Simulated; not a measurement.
A plane-wave DFT run (scalar-relativistic PAW potentials unless the input names others): input and command.

```yaml
crystal:
  lattice:
    - [3.1407285108, 0.0, 0.0]
    - [-1.5703642554, 2.7199506767, 0.0]
    - [0.0, 0.0, 28.0139064959]
  atoms:
    - { symbol: Mo, position: [0.6666666667, 0.3333333333, 0.0] }
    - { symbol: Mo, position: [0.3333333333, 0.6666666667, 0.775531177] }
    - { symbol: Mo, position: [0.3333333333, 0.6666666667, 0.224468823] }
    - { symbol: S, position: [0.3333333333, 0.6666666667, 0.0538760728] }
    - { symbol: S, position: [0.6666666667, 0.3333333333, 0.8294120581] }
    - { symbol: S, position: [0.6666666667, 0.3333333333, 0.2782994181] }
    - { symbol: S, position: [0.3333333333, 0.6666666667, 0.9425542716] }
    - { symbol: S, position: [0.6666666667, 0.3333333333, 0.7181309263] }
    - { symbol: S, position: [0.6666666667, 0.3333333333, 0.1670182863] }
basis:
  ecutwfc: 420
kpoints:
  mp_grid: { grid: [12, 12, 1] }
hamiltonian:
  xc: pbesol
  hubbard: { sites: [{ species: Mo, l: f, u_eff: 30.0 }] }
scf:
  occupations: { method: gaussian, width: 0.05 }
  max_iter: 100
output:
  forces: true
  eigenvalues: true
  stress: true
```

```bash
dft run input.yaml --threads 2 --pin off --max-ram 5120MiB --backend cpu --events-out ev --progress --plain --runs-dir out
```

Problem. What will the program do with this input?

Solution. The program refuses it, because of a U on a shell that isn't there (hamiltonian.hubbard: not typed → {"sites": [{"species": "Mo", "l": "f", "u_eff": 30.0}]}). Without that key it is accepted.

Abridged log:
```
Error: inconsistent input (hamiltonian.hubbard.sites[].l, hamiltonian.hubbard.sites[].shell): the file of Mo doesn't list 4f, and it can't be added: PBE doesn't bind the shell 4f of the free atom, whose level lies at +1.05 eV. Type an atom or ion with it (hamiltonian.pseudopotentials.projection_atoms), take another file or name another shell
```

Cost: 1 run of about 0.0087 core-minutes, on Intel Xeon Processor @ 2.50GHz (Skylake/Cascade Lake) (shared hosts).